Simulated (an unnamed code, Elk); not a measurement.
# Where the states of VRu lie

```xyz
2
Lattice="3.0000 0.0000 0.0000 0.0000 3.0000 0.0000 0.0000 0.0000 3.0000" Properties=species:S:1:pos:R:3 pbc="T T T"
V     1.5000    1.5000    1.5000
Ru    0.0000    0.0000    0.0000
```

The cell is COD entry 1527980, as deposited and not checked against the literature; nothing was relaxed.

Runs of this kind can end on a higher state of the open shell or of the magnetic order, so this needn't be the ground state of the method.

Level of theory: DFT, PBE, all-electron APW+lo, Dirac cores, scalar-relativistic bands in Elk 11.2.3 with local patches.

Numerical set-up: a Γ-centred 10×10×10 k mesh, Fermi–Dirac smearing of 0.0272 eV, R·Kmax = 8 on the mean sphere radius, lmax = 10, spin-polarised from start moments V1 up, ending with a cell moment of 0.58 μB; the unnamed code's LAPW agrees with Elk's plain run of this crystal in finding no gap and within 0.2 μB a magnetic atom in the moment (where the two part, Elk's levels and gaps are left out).

States per eV and cell, averaged over 0.4 eV, from -8.2 to 5.9 eV, with energies (bin centres) from the Fermi level; empty bins are left out. The partial columns, the largest 3 alone, are parts inside the muffin-tin spheres by angular momentum, or the part between the spheres (interstitial), summed over atoms of an element and both spins.

```tsv
E (eV)	spin-up	spin-down	Ru d	V d	interstitial
-8.1	0.00	0.00	0.00	0.00	0.00
-7.7	0.03	0.02	0.00	0.00	0.03
-7.4	0.06	0.05	0.00	0.00	0.06
-7.0	0.08	0.07	0.00	0.00	0.09
-6.6	0.11	0.10	0.01	0.00	0.12
-6.2	0.15	0.14	0.02	0.00	0.16
-5.8	0.34	0.25	0.12	0.03	0.27
-5.4	0.92	0.75	0.56	0.17	0.65
-5.0	1.40	1.33	1.10	0.33	0.95
-4.7	1.35	1.40	1.26	0.38	0.87
-4.3	1.28	1.28	1.22	0.37	0.76
-3.9	1.54	1.43	1.59	0.47	0.75
-3.5	1.50	1.50	1.64	0.58	0.66
-3.1	1.21	1.26	1.32	0.52	0.52
-2.7	1.55	1.43	1.63	0.58	0.61
-2.3	1.60	1.57	1.61	0.66	0.69
-2.0	1.18	1.24	0.99	0.57	0.60
-1.6	0.76	1.01	0.74	0.40	0.45
-1.2	0.34	0.42	0.22	0.20	0.23
-0.8	0.34	0.29	0.16	0.24	0.17
-0.4	0.85	0.31	0.24	0.64	0.20
0.0	2.00	0.78	0.72	1.63	0.35
0.4	2.44	2.29	1.57	2.55	0.49
0.7	2.03	2.53	1.44	2.56	0.44
1.1	1.70	1.88	0.96	2.17	0.34
1.5	1.49	1.42	0.63	1.95	0.24
1.9	0.93	1.48	0.54	1.61	0.18
2.3	0.45	0.94	0.37	0.86	0.11
2.7	0.34	0.48	0.21	0.46	0.09
3.1	0.33	0.37	0.15	0.35	0.11
3.4	0.31	0.35	0.14	0.30	0.13
3.8	0.29	0.32	0.13	0.25	0.14
4.2	0.28	0.30	0.12	0.21	0.14
4.6	0.27	0.28	0.11	0.19	0.14
5.0	0.25	0.27	0.10	0.16	0.14
5.4	0.24	0.25	0.10	0.14	0.14
5.8	0.23	0.24	0.09	0.13	0.14
```

Task: Which of the resolved shells contributes most within 0.3 eV of the Fermi level?

Result: V d, with 57 % of all states there; Ru d follows with 29 %.

Task: Where is the centre of the filled Ru d states between -15 eV and the top of the filled states?

Result: -3.30 eV from the Fermi level.

Wall time with 2 atoms in the input: unnamed code, 77 s on one thread (processor not recorded). Some hosts were shared with other jobs. The unnamed code was a development build.
